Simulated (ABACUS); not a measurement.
## AlRh under changes of volume

One of the cells (13.196 Å³/atom); the others are scaled copies at fixed shape and fractional positions:

```
Rh Al
1.0
     2.97732    0.00000    0.00000
     0.00000    2.97732    0.00000
     0.00000    0.00000    2.97732
Rh Al
1 1
Cartesian
  1.4887 1.4887 1.4887
  0.0000 0.0000 0.0000
```

The cell comes from a database or a generator and needn't be the stable form of this composition.

| Property | Result |
| --- | --- |
| Program | ABACUS 3.10.1 |
| Functional | PBE |
| Potentials or basis | PseudoDojo NC SR 0.4.1 PBE standard |
| Cutoff | 1211 eV |
| Density cutoff | 4844 eV |
| Basis | plane waves |
| k mesh | 9 × 9 × 9 |
| Occupations | fermi-dirac, width 0.05 eV |
| Spin | no spin polarisation |

```tsv
volume (Å³/atom)	energy over the lowest point (meV/atom)	pressure (GPa)
12.404	64.38	20.2
12.668	35.79	14.5
12.932	16.13	9.4
13.196	?	?
13.460	0.00	0.7
13.724	1.97	-3.0
13.988	9.73	-6.3
```

What does the run at 13.196 Å³/atom give?

Energy over the lowest point 4.47 meV/atom; pressure 4.8 GPa.

Worked out: A Birch-Murnaghan fit of order 3 (a polynomial in V^(-2/3)) to the other rows has its minimum at 13.51 Å³/atom with B0 = V·E''(V) = 196 GPa and B' = 4.5. It gives 4.47 meV/atom at 13.196 Å³/atom, against the run's 4.47, and -dE/dV = 4.8 GPa, against 4.8.

Energies are extrapolated to zero smearing.

Cost: 7 timed runs behind this (PBE equation of state; inputs of 2 atoms) took 4.6 to 5.2 s of wall time each (median 5.1 s), on 4 MPI ranks of Intel Xeon Platinum 8375C (Ice Lake). Launch command: `OMP_NUM_THREADS=1 mpirun -np 4 abacus > log`. The hosts were shared with other jobs, which can slow a run.
